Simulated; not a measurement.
A plane-wave DFT run (scalar-relativistic PAW potentials unless the input names others): input and command.

```yaml
crystal:
  lattice:
    - [1.6711549389, -2.4182489239, 0.0]
    - [1.6711549389, 2.4182489239, 0.0]
    - [0.0, 0.0, 4.8187532133]
  atoms:
    - { symbol: Li, position: [0.0121854701, -0.0121854701, 0.0] }
    - { symbol: Mg, position: [0.4878145299, 0.5121854701, 0.5] }
basis:
  ecutwfc: 420
kpoints:
  mp_grid: { grid: [14, 14, 10] }
hamiltonian:
  xc: pbe
  pseudopotentials: { kind: nc }
scf:
  occupations: { method: gaussian, width: 0.1 }
  max_iter: 50
output:
  forces: true
  eigenvalues: true
  stress: true
magnetization:
  spin_polarized: true
  spin_orbit: true
```

```bash
dft run input.yaml --threads 1 --pin off --max-ram 1331MiB --backend cpu --events-out ev --progress --plain --runs-dir out
```

Question: What is wrong with this input?

Answer: The program refuses it, because of spin-orbit coupling on scalar files and without noncollinear: true (magnetization: not typed → {"spin_polarized": true, "spin_orbit": true}; hamiltonian.pseudopotentials: not typed → {"kind": "nc"}). Without those keys it is accepted.

Abridged log:
```
Error: 2 input errors — fix all and re-run
  1. inconsistent input (magnetization.spin_orbit, magnetization.noncollinear): true requires noncollinear: true — spin–orbit coupling acts on 2-spinor wavefunctions; set both flags
  2. inconsistent input (magnetization.spin_orbit, hamiltonian.pseudopotentials.kind): true requires a fully-relativistic hamiltonian.pseudopotentials.kind (nc_fr or paw_fr), or kind: all_electron without datasets and paw, which then solves Dirac's equation on LAPW. paw_fr resolves this project's PAW files (source: dft) by j as it reads them
```